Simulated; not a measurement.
# Relaxing Ti2O

All numbers below come from DFT PBE, scalar-relativistic, plane waves, PAW. Run with 420 eV cutoff, 18×18×10 k-mesh, Gaussian smearing of 0.10 eV, no spin polarisation.

What was changed: biaxial strain in the a-b plane, c and atoms relaxed: -3.0 %.

Input:

```yaml
crystal:
  lattice:
    - [2.8896312718, 0.0, 0.0]
    - [-1.4448156359, 2.502494089, 0.0]
    - [0.0, 0.0, 4.8915121406]
  atoms:
    - { symbol: Ti, position: [0.6666666667, 0.3333333333, 0.2694722869] }
    - { symbol: Ti, position: [0.3333333333, 0.6666666667, 0.7305277131] }
    - { symbol: O, position: [0.0, 0.0, 0.0] }
basis:
  ecutwfc: 420
kpoints:
  mp_grid: { grid: [18, 18, 10] }
hamiltonian:
  xc: pbe
scf:
  occupations: { method: gaussian, width: 0.1 }
output:
  forces: true
  stress: true
  eigenvalues: true
relax:
  adjacent_minimum: "off"
  f_tol: 0.008
  max_steps: 40
  cell: { stress_tol: 0.015, fix: [a, b, gamma] }
```

F is the free energy. Steps run on the plane waves of an earlier cell, but the last one, and at times one on the way, on a freshly chosen basis, so a repeated geometry can differ a little in energy. The held parts of the cell keep their stress, so P needn't end at zero.

Steps:

```
step F − F(1) (eV) largest force component (eV/Å) V (Å³/atom) P (GPa)
   1         0.0000                           0.110       11.791     8.37
   2        -0.0006                           0.021       11.790     8.28
   3        -0.0006                           0.000       11.826     7.58
   4        -0.0007                           0.000       11.818     7.74
   5        -0.0009                           0.000       11.818     7.75
   6        -0.0009                           0.000       11.818     7.74
   7        -0.0009                           0.000       11.818     7.74
```

Relaxed structure:

```xyz
3
Lattice="2.8896 0.0000 0.0000 -1.4448 2.5025 0.0000 0.0000 0.0000 4.9030" Properties=species:S:1:pos:R:3 pbc="T T T"
Ti    1.4448    0.8342    1.3277
Ti    0.0000    1.6683    3.5753
O     0.0000    0.0000    0.0000
```

It takes space group P-3m1 (No. 164, trigonal). Conventional cell: a = 2.890 Å, b = 2.890 Å, c = 4.903 Å, α = 90.00°, β = 90.00°, γ = 120.00°. Ti (site symmetry 3m) is surrounded by 3 O at 2.13 Å. Around O (site symmetry -3m) lie 6 Ti at 2.13 Å.

The run converged. The run took roughly 40 core-seconds.